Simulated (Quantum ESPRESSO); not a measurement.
# Sn2Pt in Quantum ESPRESSO: the effect of pseudo set

Sn2Pt:

```
Pt Sn
1.0
     0.00000    3.21250    3.21250
     3.21250    0.00000    3.21250
     3.21250    3.21250    0.00000
Pt Sn
1 2
Direct
  0.00000 0.00000 0.00000
  0.75000 0.75000 0.75000
  0.25000 0.25000 0.25000
```

Alike in all runs:

* Program: Quantum ESPRESSO 7.5
* Task: band structure
* Functional: PBEsol
* k mesh: 7 × 7 × 7
* Occupations: fermi-dirac, width 0.05 eV
* Spin: no spin polarisation

Task: One run gave: pressure 1.3 GPa. Which pseudo set did it use?
A. PseudoDojo 0.4.1 SR PBEsol standard
B. GBRV 1.5 PBEsol
C. PseudoDojo 0.4 SR PBEsol stringent

Result: B.

```csv
pseudo set,cutoff,pressure (GPa)
GBRV 1.5 PBEsol,925 eV,1.3
PseudoDojo 0.4 SR PBEsol stringent,1388 eV,1.9
PseudoDojo 0.4.1 SR PBEsol standard,1143 eV,2.0
```

The runs don't all hold the same shells in valence.

Time and hardware: 3 timed runs behind this (PBEsol band structure; inputs of 3 atoms) took 2.5 to 3.9 min of wall time each, on 2 MPI ranks of Arm Neoverse V1. The hosts were shared with other jobs.
